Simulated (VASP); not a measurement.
Runs of VASP 6.6.1 on BaO. It takes space group P6_3/mmc (No. 194, hexagonal). Conventional cell: a = 3.819 Å, b = 3.819 Å, c = 6.654 Å, α = 90.00°, β = 90.00°, γ = 120.00°. Ba (site symmetry -6m2) has 6 O at 2.76 Å as nearest neighbours. O (site symmetry -3m) is surrounded by 6 Ba at 2.76 Å. The cell comes from a database or a generator and needn't be the stable form of this composition.

```csv
task,level,potentials or basis,cell,k mesh,cutoff (eV),mesh quality,gap on the mesh (eV),pressure (GPa),relaxed volume (Å³/atom)
relaxation of cell and atoms,PBEsol,"VASP PAW PBE potentials, release 64 (Ba_sv, O)",relaxed,9 × 9 × 4,600,not flagged,2.34,0.0,(c)
relaxation of cell and atoms,PBE+D3(BJ),"VASP PAW PBE potentials, release 64 (Ba_sv, O)",relaxed,9 × 9 × 4,600,not flagged,2.42,0.0,20.85
relaxation of cell and atoms,LDA,"VASP PAW LDA potentials, release 64 (Ba_sv, O)",relaxed,9 × 9 × 4,600,not flagged,2.31,0.0,19.75
relaxation of cell and atoms,PBEsol,"VASP PAW PBE potentials, release 64 (Ba_sv, O)",relaxed,3 × 3 × 2,600,coarse,2.61,0.0,20.32
relaxation of cell and atoms,PBE,"VASP PAW PBE potentials, release 64 (Ba_sv, O)",relaxed,9 × 9 × 4,600,not flagged,(a),0.0,21.41
relaxation of cell and atoms,RPBE,"VASP PAW PBE potentials, release 64 (Ba_sv, O)",relaxed,9 × 9 × 4,600,not flagged,2.50,0.0,(b)
relaxation of cell and atoms,PBEsol,"VASP PAW PBE potentials, release 64 (Ba_sv, O_s)",relaxed,9 × 9 × 4,480,not flagged,2.34,0.0,20.40
relaxation of cell and atoms,PBEsol,"VASP PAW PBE potentials, release 64 (Ba_sv, O)",relaxed,9 × 9 × 4,580,not flagged,2.34,0.0,20.40
single point,PBEsol,"VASP PAW PBE potentials, release 64 (Ba_sv, O)",as given,9 × 9 × 4,520,not flagged,2.34,-2.0,-
```

Alike in all rows: no spin polarisation; smearing gaussian 0.02 eV.

Task: Fill in the values left out.

Result: (a) 2.41; (b) 22.23; (c) 20.39.

Caveats: some runs use coarse meshes; spin-orbit coupling is left out, which moves the levels of the heavy elements; an odd mesh through Γ misses points on the zone boundary, where band edges often lie; the PAW data sets were made with another functional, which shifts forces and pressure a little (some runs).

A k mesh can miss the band edges, and the runs leave out spin-orbit coupling on Ba.

Wall time of the runs with 4 atoms in the input: PBEsol single point, 78 s; PBE+D3(BJ) cell relaxation, 3 min; PBEsol cell relaxation (4 runs), 73 s to 4.9 min each; LDA cell relaxation, 4.4 min; PBE cell relaxation, 4.4 min; RPBE cell relaxation, 5.4 min. They ran on one MPI rank of Intel Xeon Platinum 8259CL (Skylake/Cascade Lake). Launch command: `mpirun -np 1 vasp_std > vasp.out`. This isn't a like-for-like benchmark. The hosts were shared with other jobs.
